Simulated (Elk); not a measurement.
# AgCl (Chlorargyrite) (Fm-3m) in Elk: further runs

Runs on AgCl (Chlorargyrite). Level: PBEsol. Tasks: equation of state.

All numbers are computed with Elk 11.2.3 (patched build); they aren't measurements. Logs are shortened: lines on timing, memory, paths and dates and some standing lists are left out, and cuts for length are marked.

## Step 1: Starting point

It takes space group Fm-3m (No. 225, cubic). Conventional cell: a = 5.470 Å, b = 5.470 Å, c = 5.470 Å, α = 90.00°, β = 90.00°, γ = 90.00°. Around Ag (site symmetry m-3m) lie 6 Cl at 2.73 Å. Cl (site symmetry m-3m) is surrounded by 6 Ag at 2.73 Å.

## Step 2: Equation of state, PBEsol, 19.23 Å³/atom (volume scaled by 0.94)

File elk.in:

```
tasks
  0

xctype
  22

rgkmax
  10.0

gmaxvr
  20.0

lmaxapw
  10

lmaxo
  8

nrmtscf
  1.5

nxlo
  2

lorbcnd
  .true.

nempty
  8

epspot
  1e-06

epsengy
  1e-05

maxscl
  120

stype
  3

swidth
  0.001837466

tforce
  .true.

sppath
  './'

avec
  0.00000000000 5.06289377566 5.06289377566
  5.06289377566 0.00000000000 5.06289377566
  5.06289377566 5.06289377566 0.00000000000

atoms
  2
  'Ag.in'
  1
  0.0000000000 0.0000000000 0.0000000000   0.000 0.000 0.000
  'Cl.in'
  1
  0.5000000000 0.5000000000 0.5000000000   0.000 0.000 0.000

ngridk
  8 8 8
```

File Ag.in:

```
 'Ag'                                       : spsymb
 'silver'                                   : spname
  -47.0000                                  : spzn
   196631.6998                              : spmass
  0.291730E-06    2.6000    45.2731    600    : rminsp, rmt, rmaxsp, nrmt
  15                                        : nstsp
   1   0   1   2.00000  T                   : nsp, lsp, ksp, occsp, spcore
   2   0   1   2.00000  T
   2   1   1   2.00000  T
   2   1   2   4.00000  T
   3   0   1   2.00000  T
   3   1   1   2.00000  T
   3   1   2   4.00000  T
   3   2   2   4.00000  T
   3   2   3   6.00000  T
   4   0   1   2.00000  F
   4   1   1   2.00000  F
   4   1   2   4.00000  F
   4   2   2   4.00000  F
   4   2   3   6.00000  F
   5   0   1   1.00000  F
   1                                        : apword
    0.1500   0  F                           : apwe0, apwdm, apwve
   0                                        : nlx
   6                                        : nlorb
   0   2                                    : lorbl, lorbord
    0.1500   0  F                           : lorbe0, lorbdm, lorbve
    0.1500   1  F
   1   2                                    : lorbl, lorbord
    0.1500   0  F                           : lorbe0, lorbdm, lorbve
    0.1500   1  F
   2   2                                    : lorbl, lorbord
    0.1500   0  F                           : lorbe0, lorbdm, lorbve
    0.1500   1  F
   0   2                                    : lorbl, lorbord
    0.1500   0  F                           : lorbe0, lorbdm, lorbve
   -3.4920   0  T
   1   2                                    : lorbl, lorbord
    0.1500   0  F                           : lorbe0, lorbdm, lorbve
   -2.0961   0  T
   2   2                                    : lorbl, lorbord
    0.1500   0  F                           : lorbe0, lorbdm, lorbve
   -0.2735   0  T
```

File Cl.in:

```
 'Cl'                                       : spsymb
 'chlorine'                                 : spname
  -17.0000                                  : spzn
   64626.86550                              : spmass
  0.485071E-06    2.2000    34.3879    400    : rminsp, rmt, rmaxsp, nrmt
   7                                        : nstsp
   1   0   1   2.00000  T                   : nsp, lsp, ksp, occsp, spcore
   2   0   1   2.00000  T
   2   1   1   2.00000  T
   2   1   2   4.00000  T
   3   0   1   2.00000  F
   3   1   1   2.00000  F
   3   1   2   3.00000  F
   1                                        : apword
    0.1500   0  F                           : apwe0, apwdm, apwve
   0                                        : nlx
  4    : nlorb
   0   2                                    : lorbl, lorbord
    0.1500   0  F                           : lorbe0, lorbdm, lorbve
    0.1500   1  F
   1   2                                    : lorbl, lorbord
    0.1500   0  F                           : lorbe0, lorbdm, lorbve
    0.1500   1  F
   0   2                                    : lorbl, lorbord
    0.1500   0  F                           : lorbe0, lorbdm, lorbve
   -0.7601   0  T
   2   2
    0.3000   0  F
    0.3000   1  F
```

Potentials or basis: APW+lo converged.

The run is started by

```bash
$ OMP_NUM_THREADS=2 elk
```

INFO.OUT:

```text
┌─────────────────────────┐
│ Elk code version 11.2.3 │
└─────────────────────────┘

All units are atomic (Hartree, Bohr, etc.)

┌─────────────────────────────────────────────────┐
│ Ground-state run starting from atomic densities │
└─────────────────────────────────────────────────┘

Lattice vectors :
   0.000000000       5.062893776       5.062893776
   5.062893776       0.000000000       5.062893776
   5.062893776       5.062893776       0.000000000

Reciprocal lattice vectors :
 -0.6205132465      0.6205132465      0.6205132465
  0.6205132465     -0.6205132465      0.6205132465
  0.6205132465      0.6205132465     -0.6205132465

Unit cell volume      :    259.5532327
Brillouin zone volume :   0.9556814640

Muffin-tin inner radius fraction :   0.1000000000E-01

Nuclei treated as point charges

Species : 1 (Ag)
 parameters loaded from : Ag.in
 name : silver
 nuclear charge    :   -47.00000000
 electronic charge :    47.00000000
 atomic mass :    196631.6998
 muffin-tin radius :    2.600000000
 number of radial points in muffin-tin :    897
 inner part over the whole radius :   0.9903506966E-02
 number on inner part of muffin-tin    :    645
 approximate nuclear radius :   0.8648227117E-04
 number of mesh points to nuclear radius :    334
 atomic positions (lattice), magnetic fields (Cartesian) :
  1 :   0.00000000  0.00000000  0.00000000    0.00000000  0.00000000  0.00000000

Species : 2 (Cl)
 parameters loaded from : Cl.in
 name : chlorine
 nuclear charge    :   -17.00000000
 electronic charge :    17.00000000
 atomic mass :    64626.86550
 muffin-tin radius :    2.200000000
 number of radial points in muffin-tin :    597
 inner part over the whole radius :   0.9857156709E-02
 number on inner part of muffin-tin    :    422
 approximate nuclear radius :   0.6305718926E-04
 number of mesh points to nuclear radius :    201
 atomic positions (lattice), magnetic fields (Cartesian) :
  1 :   0.50000000  0.50000000  0.50000000    0.00000000  0.00000000  0.00000000

Total number of atoms per unit cell :    2
Total muffin-tin volume :    118.2244147
 ratio of muffin-tin to unit cell volume :   0.4554919756

Spin treatment :
 spin-unpolarised

Number of Bravais lattice symmetries :   48
Number of crystal symmetries         :   48
Crystal has inversion symmetry
Real symmetric eigensolver will be used

k-point grid :      8     8     8
k-point offset :    0.000000000       0.000000000       0.000000000
k-point set is reduced with full crystal symmetry group
Total number of k-points :       29

Muffin-tin radius times maximum |G+k| :    10.00000000
 using average radius
Maximum |G+k| for APW functions       :    4.166666667
Maximum (1/2)|G+k|²                   :    8.680555556
Maximum |G| for potential and density :    20.00000000
Constant for pseudocharge density :   13
 order of it for each species :   20  20
 order of it for pair densities of each species (exact exchange by exxq0 0: 22) :   20  16
Radial integration step length :    1

G-vector grid sizes :     48    48    48
Number of G-vectors :    35053

Maximum angular momentum used for
 APW functions            :   10
 outer part of muffin-tin :    8
 inner part of muffin-tin :    2

Total nuclear charge    :   -64.00000000
Total core charge       :    38.00000000
Total valence charge    :    26.00000000
Total excess charge     :    0.000000000
Total electronic charge :    64.00000000

Effective Wigner radius, rₛ :   0.9892801303

Number of empty states         :     16
Total number of valence states :     30
Total number of core states    :     38

Conduction state local-orbitals added automatically
Third-order local-orbitals added for an l without core states : F
Total number of local-orbitals :    222

Exchange-correlation functional :     22     0     0
 PBEsol, Phys. Rev. Lett. 100, 136406 (2008)
 gradient requirement :    1
 generalised gradient approximation (GGA)

Smearing type :    3
[... 16 lines left out ...]

Energies :
 Fermi                       :     0.39365962561669E-01
 sum of occupied eigenvalues :     -3450.1493610420
 electron kinetic            :      6021.6145434255
 core electron kinetic       :      5807.1831328412
 Coulomb                     :     -11623.343227860
 Coulomb potential           :     -9237.5111169369
 nuclear-nuclear             :     -651.52357504287
 electron-nuclear            :     -12720.343517319
 Madelung                    :     -7004.5876693911
 xc potential                :     -234.25278753069
 exchange                    :     -170.75619040148
 correlation                 :     -3.6256072301079
 electron entropic           :    -0.28293171508587E-05
 total energy                :     -5776.1104848949

Density of states at Fermi energy :   0.1307224380
 (states/Hartree/unit cell)

Estimated indirect band gap :   0.1829712824E-01
 from k-point 5 to k-point 1
Estimated direct band gap   :   0.1111130831
 at k-point 1

Charges :
 core                        :    38.00000000
 valence                     :    26.00000000
 interstitial                :    2.496768084
 muffin-tins (core leakage)
  species : 1 (Ag)
   atom 1                    :    45.75011654     ( -0.1153495816E-05)
  species : 2 (Cl)
   atom 1                    :    15.75311538     (  0.1391521141E-04)
 total in muffin-tins        :    61.50323192
 total calculated charge     :    63.99987736
 total charge                :    64.00000000
 error                       :   0.1226412521E-03

┌─────────────────┐
│ Loop number : 2 │
└─────────────────┘

Energies :
 Fermi                       :     0.40590962022949E-01
 sum of occupied eigenvalues :     -3450.0987085991
 electron kinetic            :      6021.4013938482
 core electron kinetic       :      5807.0099645934
 Coulomb                     :     -11623.393330260
 Coulomb potential           :     -9237.4520628216
 nuclear-nuclear             :     -651.52357504287
 electron-nuclear            :     -12720.501555066
 Madelung                    :     -7004.6672988490
 xc potential                :     -234.04803962572
 exchange                    :     -170.75940546820
 correlation                 :     -3.6256679845960
 electron entropic           :    -0.26326841761904E-05
 total energy                :     -5776.3770124971

Density of states at Fermi energy :   0.1201736459
 (states/Hartree/unit cell)

Estimated indirect band gap :   0.1860997705E-01
 from k-point 5 to k-point 1
Estimated direct band gap   :   0.1117094286
 at k-point 1

Charges :
 core                        :    38.00000000
 valence                     :    26.00000000
 interstitial                :    2.496191964
 muffin-tins (core leakage)
  species : 1 (Ag)
   atom 1                    :    45.75318632     ( -0.1153496697E-05)
  species : 2 (Cl)
   atom 1                    :    15.75062172     (  0.1391979159E-04)
 total in muffin-tins        :    61.50380804
 total calculated charge     :    63.99987752
 total charge                :    64.00000000
 error                       :   0.1224787349E-03

RMS change in Kohn-Sham potential (target) :   0.2243582620     (  0.1000000000E-05)
Absolute change in total energy (target)   :   0.2665276021     (  0.1000000000E-04)

[... 13 loops left out; their totals and residuals stand in TOTENERGY.OUT and RMSDVS.OUT ...]

┌──────────────────┐
│ Loop number : 16 │
└──────────────────┘

Energies :
 Fermi                       :     0.19587137586015
 sum of occupied eigenvalues :     -3440.9182787043
 electron kinetic            :      6023.3817013513
 core electron kinetic       :      5807.1816090124
 Coulomb                     :     -11624.545995923
 Coulomb potential           :     -9235.1992875887
 nuclear-nuclear             :     -651.52357504287
 electron-nuclear            :     -12724.875988112
 Madelung                    :     -7006.9463521284
 xc potential                :     -229.10069246697
 exchange                    :     -170.84646225899
 correlation                 :     -3.6276704603706
 electron entropic           :    -0.36190148966345E-06
 total energy                :     -5775.6384276526

Density of states at Fermi energy :   0.1235812204E-01
 (states/Hartree/unit cell)

Estimated indirect band gap :   0.2687822200E-01
 from k-point 5 to k-point 1
Estimated direct band gap   :   0.1256859886
 at k-point 2

Charges :
 core                        :    38.00000000
 valence                     :    26.00000000
 interstitial                :    2.475008260
 muffin-tins (core leakage)
  species : 1 (Ag)
   atom 1                    :    45.87179772     ( -0.1153515438E-05)
  species : 2 (Cl)
   atom 1                    :    15.65319402     (  0.1394211769E-04)
 total in muffin-tins        :    61.52499174
 total calculated charge     :    63.99988902
 total charge                :    64.00000000
 error                       :   0.1109752560E-03

RMS change in Kohn-Sham potential (target) :   0.9451898620E-08 (  0.1000000000E-05)
Absolute change in total energy (target)   :   0.8817020898E-05 (  0.1000000000E-04)

Convergence targets achieved

┌──────────────────┐
│ Loop number : 17 │
└──────────────────┘

Energies :
 Fermi                       :     0.19587136879475
 sum of occupied eigenvalues :     -3440.9182791407
 electron kinetic            :      6023.3817008567
 core electron kinetic       :      5807.1816085094
 Coulomb                     :     -11624.545995836
 Coulomb potential           :     -9235.1992874901
 nuclear-nuclear             :     -651.52357504287
 electron-nuclear            :     -12724.875988052
 Madelung                    :     -7006.9463520911
 xc potential                :     -229.10069250727
 exchange                    :     -170.84646225604
 correlation                 :     -3.6276704604257
 electron entropic           :    -0.36190151876738E-06
 total energy                :     -5775.6384280578

Density of states at Fermi energy :   0.1235812316E-01
 (states/Hartree/unit cell)

Estimated indirect band gap :   0.2687822168E-01
 from k-point 5 to k-point 1
Estimated direct band gap   :   0.1256859885
 at k-point 2

Charges :
 core                        :    38.00000000
 valence                     :    26.00000000
 interstitial                :    2.475008267
 muffin-tins (core leakage)
  species : 1 (Ag)
   atom 1                    :    45.87179772     ( -0.1153515690E-05)
  species : 2 (Cl)
   atom 1                    :    15.65319402     (  0.1394211720E-04)
 total in muffin-tins        :    61.52499173
 total calculated charge     :    63.99988902
 total charge                :    64.00000000
 error                       :   0.1109752548E-03

┌──────────────────────────────┐
│ Self-consistent loop stopped │
└──────────────────────────────┘

Wrote STATE.OUT

Warning : forces can be off the total's slope at a low rgkmax or by a GGA

Forces :
 species :    1 (Ag)
  atom :    1
   Hellmann-Feynman          :     0.00000000    0.00000000   -0.00000000
   IBS                       :     0.00000000   -0.00000000    0.00000000
   total force               :     0.00000000    0.00000000    0.00000000
   total magnitude           :     0.00000000
 species :    2 (Cl)
  atom :    1
   Hellmann-Feynman          :    -0.00000000    0.00000000   -0.00000000
   IBS                       :     0.00000000   -0.00000000    0.00000000
   total force               :    -0.00000000   -0.00000000   -0.00000000
   total magnitude           :     0.00000000
```

It took 27 s on 2 threads of Arm Neoverse V2, shared host; peak memory 0.18 GiB.

What came out:

* Free energy: -157163.1281 eV
* Band gap on the k mesh: 0.73 eV, indirect (least direct gap 3.42 eV)

## Step 3: Equation of state, PBEsol, 19.64 Å³/atom (volume scaled by 0.96)

Changes to elk.in since step 2:

```diff
@@ -52,5 +52,5 @@
 avec
-  0.00000000000 5.06289377566 5.06289377566
-  5.06289377566 0.00000000000 5.06289377566
-  5.06289377566 5.06289377566 0.00000000000
+  0.00000000000 5.09854913196 5.09854913196
+  5.09854913196 0.00000000000 5.09854913196
+  5.09854913196 5.09854913196 0.00000000000
```

Ag.in is that of step 2.

Cl.in is that of step 2.

Potentials or basis: APW+lo converged.

The run is started by

```bash
$ OMP_NUM_THREADS=2 elk
```

It took 27 s on 2 threads of Arm Neoverse V2, shared host; peak memory 0.18 GiB.

Results (log left out):

* Free energy: -157163.1406 eV
* Band gap on the k mesh: 0.73 eV, indirect (least direct gap 3.34 eV)

## Step 4: Equation of state, PBEsol, 20.05 Å³/atom (volume scaled by 0.98)

Changes to elk.in since step 3:

```diff
@@ -52,5 +52,5 @@
 avec
-  0.00000000000 5.09854913196 5.09854913196
-  5.09854913196 0.00000000000 5.09854913196
-  5.09854913196 5.09854913196 0.00000000000
+  0.00000000000 5.13371265094 5.13371265094
+  5.13371265094 0.00000000000 5.13371265094
+  5.13371265094 5.13371265094 0.00000000000
```

Ag.in is that of step 3.

Cl.in is that of step 3.

The run is started by

```bash
$ OMP_NUM_THREADS=2 elk
```

Run time: 28 s. Hardware: 2 threads of Arm Neoverse V2, shared host; peak memory 0.18 GiB.

The run converged. Its results:

| Property | Result |
| --- | --- |
| Free energy | -157163.1462 eV |
| Band gap on the k mesh | 0.73 eV, indirect (least direct gap 3.26 eV) |

## Step 5: Equation of state, PBEsol, 20.46 Å³/atom

Changes to elk.in since step 4:

```diff
@@ -52,5 +52,5 @@
 avec
-  0.00000000000 5.13371265094 5.13371265094
-  5.13371265094 0.00000000000 5.13371265094
-  5.13371265094 5.13371265094 0.00000000000
+  0.00000000000 5.16840095085 5.16840095085
+  5.16840095085 0.00000000000 5.16840095085
+  5.16840095085 5.16840095085 0.00000000000
```

Ag.in is that of step 4.

Cl.in is that of step 4.

The run is started by

```bash
$ OMP_NUM_THREADS=2 elk
```

It took 29 s on 2 threads of Arm Neoverse V2, shared host; peak memory 0.18 GiB.

The run converged. Its results:

```
Free energy            : -157163.1456 eV
Band gap on the k mesh : 0.73 eV, indirect (least direct gap 3.18 eV)
```

## Step 6: Equation of state, PBEsol, 20.87 Å³/atom (volume scaled by 1.02)

Changes to elk.in since step 5:

```diff
@@ -52,5 +52,5 @@
 avec
-  0.00000000000 5.16840095085 5.16840095085
-  5.16840095085 0.00000000000 5.16840095085
-  5.16840095085 5.16840095085 0.00000000000
+  0.00000000000 5.20262976915 5.20262976915
+  5.20262976915 0.00000000000 5.20262976915
+  5.20262976915 5.20262976915 0.00000000000
```

Ag.in is that of step 5.

Cl.in is that of step 5.

Potentials or basis: APW+lo converged.

The run is started by

```bash
$ OMP_NUM_THREADS=2 elk
```

Run time: 29 s. Hardware: 2 threads of Arm Neoverse V2, shared host; peak memory 0.18 GiB.

Results (log left out):

* Free energy: -157163.1395 eV
* Band gap on the k mesh: 0.73 eV, indirect (least direct gap 3.11 eV)

## Step 7: Equation of state, PBEsol, 21.28 Å³/atom (volume scaled by 1.04)

Changes to elk.in since step 6:

```diff
@@ -52,5 +52,5 @@
 avec
-  0.00000000000 5.20262976915 5.20262976915
-  5.20262976915 0.00000000000 5.20262976915
-  5.20262976915 5.20262976915 0.00000000000
+  0.00000000000 5.23641402598 5.23641402598
+  5.23641402598 0.00000000000 5.23641402598
+  5.23641402598 5.23641402598 0.00000000000
```

Ag.in is that of step 6.

Cl.in is that of step 6.

The run is started by

```bash
$ OMP_NUM_THREADS=2 elk
```

Wall time 30 s (2 threads of Arm Neoverse V2, shared host); peak memory 0.18 GiB.

Results (log left out):

```
Free energy            : -157163.1288 eV
Band gap on the k mesh : 0.73 eV, indirect (least direct gap 3.05 eV)
```

## Step 8: Equation of state, PBEsol, 21.69 Å³/atom (volume scaled by 1.06)

Changes to elk.in since step 7:

```diff
@@ -52,5 +52,5 @@
 avec
-  0.00000000000 5.23641402598 5.23641402598
-  5.23641402598 0.00000000000 5.23641402598
-  5.23641402598 5.23641402598 0.00000000000
+  0.00000000000 5.26976788086 5.26976788086
+  5.26976788086 0.00000000000 5.26976788086
+  5.26976788086 5.26976788086 0.00000000000
```

Ag.in is that of step 7.

Cl.in is that of step 7.

The run is started by

```bash
$ OMP_NUM_THREADS=2 elk
```

It took 30 s on 2 threads of Arm Neoverse V2, shared host; peak memory 0.19 GiB.

The run converged. Its results:

```
Free energy            : -157163.1138 eV
Band gap on the k mesh : 0.74 eV, indirect (least direct gap 2.99 eV)
```

## Step 9: Equation of state, PBEsol

Potentials or basis: APW+lo converged.

No new run: the results of the series are fitted here.

What came out:

```yaml
Equilibrium_volume: 20.21 Å³/atom
Bulk_modulus: 57 GPa
Pressure_derivative_of_the_bulk_modulus: 5.4
```

Energy against volume, from the lowest point:
```
volume (Å³/atom)  energy (meV/atom)
          19.231               9.06
          19.640               2.78
          20.049               0.00
          20.458               0.31
          20.868               3.33
          21.277               8.72
          21.686              16.21
```
